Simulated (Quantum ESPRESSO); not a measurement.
The system is TiS2.

```
Ti S
1.0
     3.41200    0.00000    0.00000
    -1.70600    2.95488    0.00000
     0.00000    0.00000    5.69500
Ti S
1 2
Direct
  0.00000 0.00000 0.00000
  0.66667 0.33333 0.75000
  0.33333 0.66667 0.25000
```

Base run:

| Property | Result |
| --- | --- |
| Program | Quantum ESPRESSO 7.5 |
| Functional | PBEsol |
| Potentials or basis | GBRV 1.5 PBEsol |
| Cutoff | 612 eV |
| Density cutoff | 4898 eV |
| k mesh | 9 × 9 × 5 |
| Occupations | fermi-dirac, width 0.05 eV |
| Spin | no spin polarisation |

Its results: band gap on the k mesh none (metal or under the smearing width); pressure -3.6 GPa; largest force 0.276 eV/Å.

Q: The run is repeated on the same cell with these changes: functional from PBEsol to LDA; potentials or basis from GBRV 1.5 PBEsol to GBRV 1.5 LDA. What comes out?

A: Band gap on the k mesh none (metal or under the smearing width); pressure -6.3 GPa; largest force 0.420 eV/Å.

Wall-clock times with 3 atoms in the input: PBEsol single point, 25 s; LDA band structure, 41 s. They ran on 2 MPI ranks of Intel Xeon Platinum 8488C (Sapphire Rapids). This isn't a like-for-like benchmark. The hosts were shared with other jobs.
